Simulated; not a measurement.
Runs of the program on CsSnI3. Symmetry: Pm-3m, No. 221, cubic system. Conventional cell: a = 6.206 Å, b = 6.206 Å, c = 6.206 Å, α = 90.00°, β = 90.00°, γ = 90.00°. Cs (site symmetry m-3m) is surrounded by 12 I at 4.39 Å. I (site symmetry 4/mmm) is surrounded by 2 Sn at 3.10 Å. Sn (site symmetry m-3m) has 6 I at 3.10 Å as nearest neighbours.

```tsv
task	level	cell	gap on the mesh (eV)	pressure (GPa)	relaxed volume (Å³/atom)
relaxation of cell and atoms	PBE	relaxed	0.50	0.0	50.01
relaxation of cell and atoms	RPBE	relaxed	(a)	0.0	(c)
relaxation of cell and atoms	RPBE+D3(BJ)	relaxed	none	0.0	(b)
relaxation of cell and atoms	RPBE+D4	relaxed	0.39	0.0	48.41
single point	PBE	strained by +1 %	0.30	0.8	-
```

Alike in all rows: potentials or basis built-in PAW; no spin polarisation; k mesh 4 × 4 × 4; cutoff (eV) 420; smearing fermi-dirac 0.05 eV.

Fill in the values left out.

(a) 0.80; (b) 37.53; (c) 53.66.

Caveats: the plane-wave basis is chosen anew once the cell has moved, so the energies of steps on either side of that aren't comparable (some runs); spin-orbit coupling is left out, which moves the levels of the heavy elements (some runs); the PAW data sets come from PBE, with cores solved anew for the run's functional, which leaves a small shift of forces and pressure (some runs); the volume moved by over 15 % (some runs); pairwise dispersion overbinds metals, which lowers pressure and volume (some runs); the cell was measured hot, at 500 K (some runs).

A k mesh can miss the band edges, and the runs leave out spin-orbit coupling on Cs, I, Sn.

A gap of «none» marks a metal or a gap under the smearing width.

Wall time of the runs with 5 atoms in the input: PBE single point, 5.2 s; RPBE+D4 cell relaxation, 13 s; PBE cell relaxation, 14 s; RPBE cell relaxation, 18 s; RPBE+D3(BJ) cell relaxation, 21 s. They ran on 2 threads of Arm Neoverse V2. Launch command: `dft run input.yaml --threads 2 --pin off --max-ram 5632MiB --backend cpu --events-out ev --progress --plain --runs-dir out`. The times give a sense of scale, and aren't a controlled comparison. The hosts were shared with other jobs. The program was a development build.
